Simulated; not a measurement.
# Computed properties of CsTe2O6 (R-3m)

All numbers come from an electronic-structure code. No magnetic order and no zero-point or thermal motion.

CsTe2O6 (R-3m) from a database of computed structures, relaxed with r2SCAN. Space group R-3m (No. 166), trigonal; a = 7.317 Å, c = 18.371 Å in the conventional setting, 15.77 Å³ an atom. Cs is surrounded by 18 O at 3.20–3.90 Å; Te is surrounded by 6 O at 1.90–1.95 Å; Te is surrounded by 6 O at 2.10 Å; O is surrounded by 2 Te at 1.95 Å and 3 Cs at 3.21–3.90 Å; O is surrounded by 2 Te at 1.90–2.10 Å and 3 Cs at 3.20–3.70 Å.

Relaxed lattice by functional, symmetry kept:

| functional | k mesh | a (Å) | c (Å) | volume (Å³/atom) |
| --- | --- | --- | --- | --- |
| PBE | 4×4×4 | 7.430 | 18.518 | 16.40 |
| r2SCAN | 4×4×4 | 7.317 | 18.371 | 15.77 |

On this one geometry the levels give:
```csv
level,k mesh,gap (eV),kind,edges,least direct gap (eV)
PBE,4×4×4,0.79,indirect,T–H₂ (0.40) → T,0.80
PBE+SOC,4×4×4,0.80,indirect,"(0.396, 0.495, -0.391) → T",0.80
r2SCAN,4×4×4,0.97,indirect,"(0.396, 0.495, -0.391) → T",0.98
HSE06,4×4×4,1.53,indirect,"(0.396, 0.495, -0.391) → T",1.55
PBE0,4×4×4,2.16,indirect,"(0.396, 0.495, -0.391) → T",2.17
```
PBE, PBE+SOC: smearing of 0.02 eV; the others have fixed occupations.
Wave cutoffs: 420 eV, 500 eV (r2SCAN).
Points off the special ones are mesh points or PBE's searched band edges, reused at the other levels.

The HSE06 gap is indirect, 1.53 eV (k = (0.396, 0.495, -0.391) to T), below the direct gap of 1.55 eV at T. Least and direct gap differ so little that the kind isn't settled. Spin-orbit coupling changes the PBE gap by +0.001 eV, to 0.80 eV.

r2SCAN covers 24 % of the step from PBE to HSE06. Spin-orbit coupling moves the least or the direct gap by up to 0.01 eV, so it can be left out where a tenth of an eV counts. Direct and least gap lie within 0.04 eV at some levels, so the kind of gap isn't settled.

r2SCAN (ground state on 4×4×4): ε∞: 5.2 along x and y, 7.6 along z. Born charges, averaged over directions: Cs +1.40, Te +5.92 to +6.79, O -2.32 to -2.24 e. The program notes that the ground state's band table doesn't vouch for all the bands that the response reads. The program warns that the response isn't settled on this k mesh.

Only the levels marked +SOC include spin-orbit coupling.

Coordinates of k points refer to the reciprocal vectors of the primitive cell of the runs.

Run times: 8 timed runs behind this (inputs of 18 atoms) needed 4.9 s to 2.7 min of wall time each (median 18 s), on one NVIDIA H100 GPU, with 4 threads of AMD EPYC 7R13 (Zen 3). Among them: r2SCAN single point, 8.5 s; PBE band structure, 12 s; PBE relaxation, 18 s; r2SCAN relaxation, 19 s; HSE06 single point, 2.3 min; PBE0 single point, 2.3 min. The times give a sense of scale, and aren't a controlled comparison. The hosts were shared, so the times are rough. The program was a development build.
